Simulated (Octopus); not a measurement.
# SiRu in Octopus: convergence with smearing

Input of the first run (smearing 0.6 eV); the others differ in this setting and in those tied to it:

File inp:

```
CalculationMode = gs
UnitsOutput = eV_Angstrom
PeriodicDimensions = 3
ExperimentalFeatures = yes
PseudopotentialSet = pseudodojo_pbe
%Species
 "Ru" | species_pseudo | hubbard_l | 2 | hubbard_u | 3*eV
%
%LatticeParameters
 2.91612407*angstrom | 2.91612407*angstrom | 2.91612407*angstrom
%
%LatticeVectors
 1 | 0 | 0
 0 | 1 | 0
 0 | 0 | 1
%
%Coordinates
 "Ru" | 0*angstrom | 0*angstrom | 0*angstrom
 "Si" | 1.458062035*angstrom | 1.458062035*angstrom | 1.458062035*angstrom
%
%Spacing
 0.13255109*angstrom | 0.13255109*angstrom | 0.13255109*angstrom
%
DerivativesOrder = 8
%KPointsGrid
 6 | 6 | 6
%
KPointsUseSymmetries = yes
XCFunctional = lda_x + lda_c_pw_mod
DFTULevel = dft_u_empirical
AOTruncation = ao_box
SmearingFunction = fermi_dirac
Smearing = 0.6*eV
ExtraStates = 8
Eigensolver = chebyshev_filter
ConvRelDens = 1e-6
MaximumIter = 120
%Output
 density | cube
 elf | cube
 potential | cube
 occ_matrices
%
```

Potentials or basis: pseudodojo_pbe (PseudoDojo 0.5, PBE).

Run with:

```bash
$ OMP_NUM_THREADS=1 octopus > out.log
```

The cell comes from a database or a generator and needn't be the stable form of this composition.

Hardware: 1 thread of Arm Neoverse V2, with other jobs on the host.

Task: The values tried are 0.6 eV, 0.3 eV, 0.2 eV, 0.1 eV, 0.05 eV, 0.025 eV, loosest first. From which on does the energy stay within 1 meV/atom of the tightest run that finished?

Result: From 0.2 eV on.

```csv
smearing,"energy less the tightest run, at zero smearing (meV/atom)",SCF cycles,CPU time (s),peak memory (GiB)
0.6 eV,65.82,20,120,0.3
0.3 eV,3.06,20,120,0.3
0.2 eV,-0.80,21,120,0.3
0.1 eV,-0.61,19,110,0.3
0.05 eV,-0.37,18,98,0.3
0.025 eV,0.00,16,91,0.3
```

Narrower smearing needs a denser k mesh, so at a fixed mesh the narrowest width isn't the most accurate. The tightest run that finished is the yardstick and may itself not be fully converged.

Caveat, for the tightest run too: U acts on the potentials' truncated atomic orbitals, so values differ from other programs' at the same U, and they weren't checked against one; U without spin polarisation on a metal has little footing; the U is typed as a test and isn't derived for this compound.
